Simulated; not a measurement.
TlCl:

```xyz
2
Lattice="3.8340 0.0000 0.0000 0.0000 3.8340 0.0000 0.0000 0.0000 3.8340" Properties=species:S:1:pos:R:3 pbc="T T T"
Tl    0.0000    0.0000    0.0000
Cl    1.9170    1.9170    1.9170
```

```yaml
Program: an electronic-structure code
Task: single point
Functional: PBE
Potentials_or_basis: all-electron LAPW, scalar-relativistic
Cutoff: 146 eV (chosen from the basis error)
Basis_error_allowed: 0.001 eV/atom
k_mesh: 7 × 7 × 7
Occupations: fermi-dirac, width 0.05 eV
Spin: no spin polarisation
```

On this cell: pressure 1.3 GPa; largest force zero by symmetry; band gap on the k mesh 2.54 eV, direct.

The same run follows on a disturbed copy (atoms moved at random, drawn with an rms of 0.05 Å):

```
CELL_PARAMETERS angstrom
3.83400 0.00000 0.00000
0.00000 3.83400 0.00000
0.00000 0.00000 3.83400
ATOMIC_POSITIONS crystal
Tl 0.98993 0.00856 0.01465
Cl 0.49742 0.50706 0.49637
```

Task: What does the disturbed cell give?

Result: The energy moves by +0.4 meV/atom; pressure 1.3 GPa; largest force 0.020 eV/Å; band gap on the k mesh 2.54 eV, indirect (least direct gap 2.54 eV).

Forces in eV/Å, atoms in the order of the input:
```
Tl   0.008 -0.002 -0.019
Cl  -0.008  0.002  0.019
```

Caveats: spin-orbit coupling is left out, which as a rule narrows the gap of such compounds by several tenths of an eV; an odd mesh through Γ misses points on the zone boundary, where band edges often lie.

Run times: of two timed runs behind this (PBE single point; inputs of 2 atoms), the shorter needed 2 s of wall time and the longer 19 s, on one thread of AMD EPYC 9R45 (Zen 5). Launch command: `dft run input.yaml --threads 1 --pin off --max-ram 3072MiB --backend cpu --events-out ev --progress --plain --runs-dir out`. The hosts were shared, and the program was a development build.
